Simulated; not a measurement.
This input for GdSF was spoiled on purpose:

```yaml
crystal:
  lattice:
    - [3.8539761738, 0.0, 0.0]
    - [0.0, 3.8539761738, 0.0]
    - [0.0, 0.0, 6.9319535014]
  atoms:
    - { symbol: Gd, position: [0.5, 0.0, 0.2304877357], spin: 7.0 }
    - { symbol: Gd, position: [0.0, 0.5, 0.7695122643], spin: 7.0 }
    - { symbol: S, position: [0.5, 0.0, 0.6444891737] }
    - { symbol: S, position: [0.0, 0.5, 0.3555108263] }
    - { symbol: F, position: [0.0, 0.0, 0.0] }
    - { symbol: F, position: [0.5, 0.5, 0.0] }
basis:
  ecutwfc: "20 eV"
  ecutrho_ratio: 4
kpoints:
  mp_grid: { grid: [6, 6, 4] }
hamiltonian:
  xc: pbe
  hubbard: { sites: [{ species: Gd, l: f, u_eff: 6.0 }] }
scf:
  occupations: { method: gaussian, width: 0.05 }
  max_iter: 100
output:
  forces: true
  stress: true
magnetization:
  spin_polarized: true
```

Launched as:
```sh
dft run input.yaml --threads 4 --pin off --max-ram 8192MiB --backend cpu --events-out ev --progress --plain --runs-dir out
```

**Question.** What is wrong with it?

**Answer.** A cutoff far too low. Against the sound input: basis.ecutwfc: 420 → "20 eV" (the cap on iterations is only a precaution).

What the program printed:

```
Error: inconsistent input (basis.ecutwfc, kpoints): the smallest per-k basis holds n_pw = 16 plane waves (k-point 26, counted from 0 among those solved) but the deck needs at least 38 band(s) per channel, and no run solves more bands than the smallest per-k basis has plane waves; raise basis.ecutwfc until the smallest per-k basis, which caps the automatic band count, holds at least 38 plane waves
```

The input was refused before any iteration. Cost: 0.12 s on 4 threads of Arm Neoverse V1 (shared host), peak memory 0.089 GiB. The run before the change (PBE+U (U_eff = 6 eV on Gd 4f), 420 eV, 6×6×4 mesh) gave:

| run | P (GPa) | gap on the mesh (eV) | cell moment (μB) | largest force component (eV/Å) |
| --- | --- | --- | --- | --- |
| sound | 0.0 | 1.04 | 14.00 | 0.002 |

The two runs also differ in their start: the sound one had the moments 7.62, 7.62, 0.00, 0.00, 0.00, 0.00 μB typed, and went on from the state of an earlier run.

The chain of runs began from a cell as deposited in COD, expanded in volume.

Of that run: The run wasn't fully tested for a lower electronic state.
